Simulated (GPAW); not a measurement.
Runs of GPAW 26.7.0 on CuPt. It takes space group R-3m (No. 166, trigonal). The conventional cell has a = 2.725 Å, b = 2.725 Å, c = 12.733 Å, α = 90.00°, β = 90.00°, γ = 120.00°. Around Pt (site symmetry -3m) lie 6 Cu at 2.64 Å and 6 Pt at 2.72 Å. Cu (site symmetry -3m) is surrounded by 6 Pt at 2.64 Å and 6 Cu at 2.72 Å. The cell comes from a database or a generator and needn't be the stable form of this composition.

```tsv
task	level	potentials or basis	k mesh	band path	band points	eigensolver	mesh quality	pressure (GPa)
band structure	PBEsol	PAW data sets generated in the run's folder for this functional, pw	8 × 8 × 8	GLB1,BZGX,QFP1Z,LP	100	-	not flagged	-2.8
band structure	r2SCAN	GPAW PAW data sets (gpaw-data 1.2.1), pw	6 × 6 × 6	GLB1,BZGX,QFP1Z,LP	100	-	coarse	0.9
band structure	TPSS	GPAW PAW data sets (gpaw-data 1.2.1), pw	6 × 6 × 6	GLB1,BZGX,QFP1Z,LP	100	davidson	coarse	-0.8
single point	PBEsol	PAW data sets generated in the run's folder for this functional, pw	11 × 11 × 11	-	-	-	not flagged	-3.1
band structure	PBEsol	PAW data sets generated in the run's folder for this functional, pw	6 × 6 × 6	GLB1,BZGX,QFP1Z,LP	100	-	coarse	(a)
band structure	LDA	the program's PAW data sets (release 1.2.1) made for this functional, pw	6 × 6 × 6	GLB1,BZGX,QFP1Z,LP	100	-	coarse	(b)
band structure	SCAN	GPAW PAW data sets (gpaw-data 1.2.1), pw	6 × 6 × 6	GLB1,BZGX,QFP1Z,LP	100	-	coarse	-5.6
band structure	LDA	the program's PAW data sets (release 1.2.1) made for this functional, pw	8 × 8 × 8	GLB1,BZGX,QFP1Z,LP	100	-	not flagged	-9.2
```

Alike in all rows: no spin polarisation; cell as given; cutoff (eV) 600; smearing fermi-dirac 0.05 eV.

Question: Fill in the values left out.

Answer: (a) -3.5; (b) -9.9.

Caveats: some runs use coarse meshes; the PAW data sets were made with another functional, which shifts forces and pressure a little (some runs).

Not every run made on this cell is shown here.

Wall times with 2 atoms in the input: LDA band structure (2 runs), 77 s to 2.5 min each; PBEsol band structure (2 runs), 82 s to 2.6 min each; PBEsol single point, 3.4 min; SCAN band structure, 4.5 min; r2SCAN band structure, 4.5 min; TPSS band structure, 4.8 min. They ran on one thread of Arm Neoverse V1 or Arm Neoverse V2. This isn't a like-for-like benchmark. The hosts were shared, so the times are rough.
